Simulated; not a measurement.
**Structures of AlP: which is lowest?**

Plane-wave DFT with scalar-relativistic PAW potentials, cutoff 420 eV, Γ-centred meshes chosen by cell and gap, Gaussian smearing with energies taken to zero width. Every cell was relaxed (cell and atoms) in a run of its own, within the symmetry of its start. Functional: LDA.

Relaxed structures (starts from databases or built by putting these elements on another compound's sites):
A. P6_3mc, 4 atoms in the computed cell, a = 3.835 Å, c = 6.299 Å; sites (symmetry × multiplicity) Al 3m. × 2, P 3m. × 2; start: database
B. F-43m, 2 atoms in the computed cell, a = 5.434 Å; sites (symmetry × multiplicity) Al -43m × 4, P -43m × 4; start: database

**Question.** Rank them by energy. Could pressure change the order?

**Answer.**
```csv
structure,group,E − E(lowest) (meV/atom),V (Å³/atom),gap on mesh (eV)
B,F-43m,0.0,20.06,1.42
A,P6_3mc,2.8,20.05,1.79
```

B is lowest, 3 meV/atom under A. The two lowest differ in volume by under 3 %, too little for a first-order estimate of what pressure does to that pair (other pairs aren't weighed here); with rigid cells even 3 % in favour of the higher one would need about 1 GPa. Other structures may lie lower than all of these, and vibrations aren't counted.

Time and hardware: of two timed runs behind this (LDA cell relaxation; inputs of 2 to 4 atoms), the shorter needed 10 s of wall time and the longer 79 s, on one thread of AMD EPYC 7571 or Arm Neoverse N1. The hosts were shared with other jobs. The program was a development build.
